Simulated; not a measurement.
Runs of the program on FeSb. It takes space group P6_3/mmc (No. 194, hexagonal). Conventional cell: a = 4.060 Å, b = 4.060 Å, c = 5.130 Å, α = 90.00°, β = 90.00°, γ = 120.00°. Sb (site symmetry -6m2) is surrounded by 6 Fe at 2.67 Å. Fe (site symmetry -3m) has 2 Fe at 2.56 Å and 6 Sb at 2.67 Å as nearest neighbours.

```tsv
fixed moment (μB)	pressure (GPa)	moment (μB)
12.0	44.7	12.00
4.5	1.8	4.50
6.0	8.8	6.00
7.5	16.8	7.50
1.5	(a)	1.50
```

Alike in all rows: task single point; level PBE; potentials or basis built-in PAW; spin collinear, ferromagnetic start; cell as given; k mesh 6 × 6 × 5; cutoff (eV) 420; smearing fermi-dirac 0.05 eV.

Question: Estimate the missing entries.

Answer: (a) -6.7.

Caveats: the total moment is fixed, so each spin has its own Fermi level; only a ferromagnetic start was run, and an antiferromagnetic order may lie lower in energy; the thresholds are loose for stress; the pressure on the cell as given is tens of GPa (some runs).

Cost: 5 timed runs behind this (PBE single point; inputs of 4 atoms) needed 5.1 to 7.5 s of wall time each (median 6.6 s), on 2 threads of Arm Neoverse V1. The hosts were shared, so the times are rough. The program was a development build.
